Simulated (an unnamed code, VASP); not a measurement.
**MgF2: VASP beside the unnamed code**

INCAR

```
SYSTEM = MgF2
  ALGO = Normal
  EDIFF = 1E-7
  ENCUT = 520
  GGA = PE
  ISIF = 2
  ISMEAR = -1
  LASPH = .TRUE.
  LCHARG = .FALSE.
  LREAL = .FALSE.
  LWAVE = .FALSE.
  NBANDS = 15
  NELM = 100
  PREC = Accurate
  SIGMA = 0.05
```

The input KPOINTS:

```
k-points
0
G
  8 10 10
  0 0 0
```

The input POSCAR:

```
MgF2
1.0
    3.2448550000      0.0000000000      0.0000000000
    0.0000000000      1.4153585000      3.4956320000
    0.0000000000     -1.4153585000      3.4956320000
Mg F
1 2
Direct
    0.5149490000      1.0004450000      0.9651830000
    0.4956690000      0.7010940000      0.6948190000
   -0.0057850000      0.4302830000      0.4405670000
```

Contents of input.yaml:

```yaml
crystal:
  lattice:
    - [3.244855, 0.0, 0.0]
    - [0.0, 1.4153585, 3.495632]
    - [0.0, -1.4153585, 3.495632]
  atoms:
    - { symbol: Mg, position: [0.514949, 1.000445, 0.965183] }
    - { symbol: F, position: [0.495669, 0.701094, 0.694819] }
    - { symbol: F, position: [-0.005785, 0.430283, 0.440567] }
hamiltonian:
  xc: pbe
  pseudopotentials: { kind: paw }
kpoints:
  mp_grid: { grid: [8, 10, 10] }
scf:
  occupations: { method: fermi_dirac, width: 0.05 }
output:
  forces: true
  stress: true
  eigenvalues: true
```

Change from the starting cell: atoms moved at random, drawn with an rms of 0.05 Å.

Alike in both runs: task single point; functional PBE; k mesh 8 × 10 × 10; occupations fermi-dirac, width 0.05 eV; no spin polarisation.

|  | VASP | unnamed code |
| --- | --- | --- |
| version | VASP 6.6.1 | unnamed code |
| potentials or method | VASP PAW PBE potentials, release 64 (Mg, F) | unnamed-code PAW |
| plane-wave cutoff (eV) | 520 | 420 |
| valence electrons in the cell | 16 | 24 |

The unnamed code gave:

- gap on the k mesh at the Fermi level (eV): 5.63
- least direct gap on the mesh (eV): 6.16
- pressure (GPa): 0.5
- largest component of the traceless stress (GPa): 0.98
- rms of the force components (eV/Å): 0.095

Q: Estimate VASP's values.

A: gap on the k mesh at the Fermi level (eV): 5.58; least direct gap on the mesh (eV): 6.11; pressure (GPa): -0.3; largest component of the traceless stress (GPa): 0.98; rms of the force components (eV/Å): 0.094.

Atom by atom the forces differ by 0.005 eV/Å (rms over components). The two sets of potentials don't hold the same shells in valence.

Caveats: the pressure holds a Pulay correction of +0.7 GPa for the finite cutoff (unnamed code). A k mesh can miss the band edges.

Run times:

|  | VASP | unnamed code |
| --- | --- | --- |
| wall time | not given | 8.7 s |
| run on | 1 core | 2 threads |
| processor | Intel Xeon 6975P-C (Granite Rapids) | Arm Neoverse V1 |
| launch command | `mpirun -np 1 vasp_std > vasp.out` | `dft run input.yaml --threads 2 --pin off --max-ram 5120MiB --backend cpu --events-out ev --progress --plain --runs-dir out` |

Each run was timed once on a host shared with other jobs, which can slow it. A time includes anything else that the run computed. The unnamed code was a development build.
